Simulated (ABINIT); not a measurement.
# BeTe (F-43m) in ABINIT: equation of state

Aim: energy against volume of BeTe in PBE, for its equilibrium volume and stiffness.

All numbers are computed with ABINIT 10.8.3 (patched build); they aren't measurements. Logs are shortened: lines on timing, memory, paths and dates and some standing lists are left out, and cuts for length are marked. The log counts tension as positive stress, the text compression.

## (1) The structure

The structure is cubic, space group F-43m (No. 216). Conventional cell: a = 5.540 Å, b = 5.540 Å, c = 5.540 Å, α = 90.00°, β = 90.00°, γ = 90.00°. Te (site symmetry -43m) has 4 Be at 2.40 Å as nearest neighbours. Around Be (site symmetry -43m) lie 4 Te at 2.40 Å.

## (2) Equation of state, PBE

The input, run.abi:

```
# Datasets: one volume each
ndtset 7
getwfk -1
scalecart1 3*0.9795861087
scalecart2 3*0.9864848297
scalecart3 3*0.9932883884
scalecart4 3*1.0000000000
scalecart5 3*1.0066227096
scalecart6 3*1.0131594038
scalecart7 3*1.0196128224

# Pseudopotentials
pp_dirpath "./"
pseudos "Te.GGA_PBE-JTH.xml, Be.GGA_PBE-JTH.xml"

# Structure
acell 3*1.0 Angstrom
rprim
     0.0000000000     2.7700000000     2.7700000000
     2.7700000000     0.0000000000     2.7700000000
     2.7700000000     2.7700000000     0.0000000000
ntypat 2
znucl 52 4
natom 2
typat 1 2
xred
     0.7500000000     0.7500000000     0.7500000000
     0.0000000000     0.0000000000     0.0000000000

# Plane-wave basis
ecut 19.0
pawecutdg 38.0
pawxcdev 0

# k points
kptopt 1
ngkpt 8 8 8
nshiftk 1
shiftk 0.0 0.0 0.0

# Exchange and correlation
ixc 11

# Bands and occupations
nband 9
occopt 3
tsmear 0.05 eV

# SCF cycle
nstep 100
tolvrs 1.0e-9

# Output
iomode 3
prtwf 1
prtden 0
prteig 0
prtebands 0
```

Potentials or basis: JTH PAW PBE v2.0.

The run is started by

```
$ abinit run.abi > log 2>&1
```

run.abo:

```text
.Version 10.8.3 of ABINIT
 DATASET    1 : space group F-4 3 m (#216); Bravais cF (face-center cubic)
================================================================================
 Values of the parameters that define the memory need for DATASET  1.
     intxc =       0    ionmov =       0      iscf =      17    lmnmax =       8
     lnmax =       4     mgfft =      30  mpssoang =       2    mqgrid =    3001
     natom =       2  nloc_mem =       2    nspden =       1   nspinor =       1
    nsppol =       1      nsym =      24    n1xccc =       1    ntypat =       2
    occopt =       3   xclevel =       2
       mpw =        1076          nfft =       27000          nkpt =          29
 PAW method is used; the additional fine FFT grid is defined by:
   mgfftf=        45    nfftf =     91125
================================================================================
================================================================================
[... 71 lines left out ...]
 DATASET    7 : space group F-4 3 m (#216); Bravais cF (face-center cubic)
================================================================================
 Values of the parameters that define the memory need for DATASET  7.
     intxc =       0    ionmov =       0      iscf =      17    lmnmax =       8
     lnmax =       4     mgfft =      30  mpssoang =       2    mqgrid =    3001
     natom =       2  nloc_mem =       2    nspden =       1   nspinor =       1
    nsppol =       1      nsym =      24    n1xccc =       1    ntypat =       2
    occopt =       3   xclevel =       2
       mpw =        1219          nfft =       27000          nkpt =          29
 PAW method is used; the additional fine FFT grid is defined by:
   mgfftf=        45    nfftf =     91125
================================================================================
================================================================================

--------------------------------------------------------------------------------
------------- Echo of variables that govern the present computation ------------
--------------------------------------------------------------------------------
 -outvars: echo values of preprocessed input variables --------
            acell      1.8897261259E+00  1.8897261259E+00  1.8897261259E+00 Bohr
              amu      1.27600000E+02  9.01218200E+00
             ecut      1.90000000E+01 Hartree
           getwfk          -1
              ixc          11
           jdtset        1    2    3    4    5    6    7
         kptrlatt        8    0    0      0    8    0      0    0    8
          kptrlen1     5.80131222E+01
          kptrlen2     5.84216787E+01
          kptrlen3     5.88245996E+01
          kptrlen4     5.92220752E+01
          kptrlen5     5.96142858E+01
          kptrlen6     6.00014024E+01
          kptrlen7     6.03835872E+01
            natom           2
            nband           9
           ndtset           7
            ngfft          30      30      30
          ngfftdg          45      45      45
             nkpt          29
            nstep         100
             nsym          24
[... 112 lines left out ...]

--- Pseudopotential description ------------------------------------------------
- pspini: atom type   1  psp file is ./Te.GGA_PBE-JTH.xml
 Pseudopotential format is: paw10
 basis_size (lnmax)=  4 (lmn_size=  8), orbitals=   0   0   1   1
 Spheres core radius: rc_sph= 2.31107438
 Shapefunction is SIN type: shapef(r)=[sin(pi*r/rshp)/(pi*r/rshp)]**2
 Radius for shape functions =  2.10488624
 Compensation charge density is not taken into account in XC energy/potential

- pspini: atom type   2  psp file is ./Be.GGA_PBE-JTH.xml
 Pseudopotential format is: paw10
 basis_size (lnmax)=  4 (lmn_size=  8), orbitals=   0   0   1   1
 Spheres core radius: rc_sph= 1.60727588
 Shapefunction is SIN type: shapef(r)=[sin(pi*r/rshp)/(pi*r/rshp)]**2
 Radius for shape functions =  1.40108027
 Compensation charge density is not taken into account in XC energy/potential

   1.14173192E+03                                ecore*ucvol(ha*bohr**3)
--------------------------------------------------------------------------------

================================================================================

--- !BeginCycle
iteration_state: {dtset: 1, }
solver: {iscf: 17, nstep: 100, nline: 4, wfoptalg: 10, }
tolerances: {tolvrs: 1.00E-09, }
...
[... 1227 lines left out ...]
-Cartesian components of stress tensor (GPa)         [Pressure=  5.2212E-01 GPa]
- sigma(1 1)= -5.22116519E-01  sigma(3 2)=  0.00000000E+00
- sigma(2 2)= -5.22116519E-01  sigma(3 1)=  0.00000000E+00
- sigma(3 3)= -5.22116519E-01  sigma(2 1)=  0.00000000E+00

== END DATASET(S) ==============================================================
================================================================================

 -outvars: echo values of variables after computation  --------
            acell      1.8897261259E+00  1.8897261259E+00  1.8897261259E+00 Bohr
           etotal1    -2.3111434491E+01
           etotal2    -2.3113120547E+01
           etotal3    -2.3114458790E+01
           etotal4    -2.3115480943E+01
           etotal5    -2.3116208955E+01
           etotal6    -2.3116670453E+01
           etotal7    -2.3116894727E+01
            fcart1    -0.0000000000E+00 -0.0000000000E+00 -0.0000000000E+00
                      -0.0000000000E+00 -0.0000000000E+00 -0.0000000000E+00
            fcart2    -6.5180862230E-30 -2.8618625308E-46  6.5180862230E-30
                       6.5180862230E-30  2.8618625308E-46 -6.5180862230E-30
            fcart3     8.0918004942E-31  8.0918004942E-31 -2.4275401482E-30
                      -8.0918004942E-31 -8.0918004942E-31  2.4275401482E-30
            fcart4    -8.0374914721E-31 -8.0374914721E-31  2.4112474416E-30
                       8.0374914721E-31  8.0374914721E-31 -2.4112474416E-30
            fcart5    -2.3953835122E-30 -2.3953835122E-30  7.1861505367E-30
                       2.3953835122E-30  2.3953835122E-30 -7.1861505367E-30
[... 38 lines left out ...]
                       0.0000000000E+00  0.0000000000E+00  0.0000000000E+00
           xangst1     4.0701802816E+00  4.0701802816E+00  4.0701802816E+00
                       0.0000000000E+00  0.0000000000E+00  0.0000000000E+00
           xangst2     4.0988444674E+00  4.0988444674E+00  4.0988444674E+00
                       0.0000000000E+00  0.0000000000E+00  0.0000000000E+00
           xangst3     4.1271132538E+00  4.1271132538E+00  4.1271132538E+00
                       0.0000000000E+00  0.0000000000E+00  0.0000000000E+00
           xangst4     4.1550000000E+00  4.1550000000E+00  4.1550000000E+00
                       0.0000000000E+00  0.0000000000E+00  0.0000000000E+00
           xangst5     4.1825173584E+00  4.1825173584E+00  4.1825173584E+00
                       0.0000000000E+00  0.0000000000E+00  0.0000000000E+00
           xangst6     4.2096773228E+00  4.2096773228E+00  4.2096773228E+00
                       0.0000000000E+00  0.0000000000E+00  0.0000000000E+00
           xangst7     4.2364912771E+00  4.2364912771E+00  4.2364912771E+00
                       0.0000000000E+00  0.0000000000E+00  0.0000000000E+00
             xred      7.5000000000E-01  7.5000000000E-01  7.5000000000E-01
                       0.0000000000E+00  0.0000000000E+00  0.0000000000E+00
 Calculation completed.
```

Run time: 47 s. Hardware: 1 thread of Arm Neoverse V2, shared host; peak memory 0.13 GiB.

What came out:

| Quantity | Value |
| --- | --- |
| Equilibrium volume | 22.74 Å³/atom (rough: see the caveat) |
| Bulk modulus | 58 GPa (rough) |

Energy against volume, from the lowest point:
```csv
volume (Å³/atom),energy (meV/atom)
19.979,74.29
20.404,51.35
20.829,33.14
21.254,19.24
21.679,9.33
22.104,3.05
22.529,0.00
```

Caveat: pressures at fixed basis lie under the slope of the energies; the minimum lies near or beyond the end of the volumes run. The run has no spin-orbit coupling, so splittings on Te are missing.
